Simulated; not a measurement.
TlI:

```xyz
2
Lattice="4.1980 0.0000 0.0000 0.0000 4.1980 0.0000 0.0000 0.0000 4.1980" Properties=species:S:1:pos:R:3 pbc="T T T"
Tl    0.0000    0.0000    0.0000
I     2.0990    2.0990    2.0990
```

Base run:

* Program: an electronic-structure code
* Functional: PBEsol
* Potentials or basis: all-electron LAPW, inner shells corrected to Dirac's equation
* Cutoff: 128 eV (chosen from the basis error)
* Basis error allowed: 0.001 eV/atom
* k mesh: 6 × 6 × 6
* Occupations: fermi-dirac, width 0.05 eV
* Spin: no spin polarisation

Its results: pressure -0.9 GPa.

After a change of settings the same cell gave: pressure 0.0 GPa. Which change was it?
A. potentials or basis from all-electron LAPW, inner shells corrected to Dirac's equation to all-electron LAPW, non-relativistic
B. potentials or basis from all-electron LAPW, inner shells corrected to Dirac's equation to all-electron PAW datasets made for the crystal
C. potentials or basis from all-electron LAPW, inner shells corrected to Dirac's equation to all-electron LAPW, scalar-relativistic

A.

Caveats: relativity is left out, which matters for the heavier elements (some runs).

The runs don't all hold the same shells in valence.

Cost: 5 timed runs behind this (PBEsol band structure; inputs of 2 atoms) took 6.2 to 12 s of wall time each (median 12 s), on one thread of Arm Neoverse V1 or Intel Xeon Platinum 8488C (Sapphire Rapids). The hosts were shared, and the program was a development build.
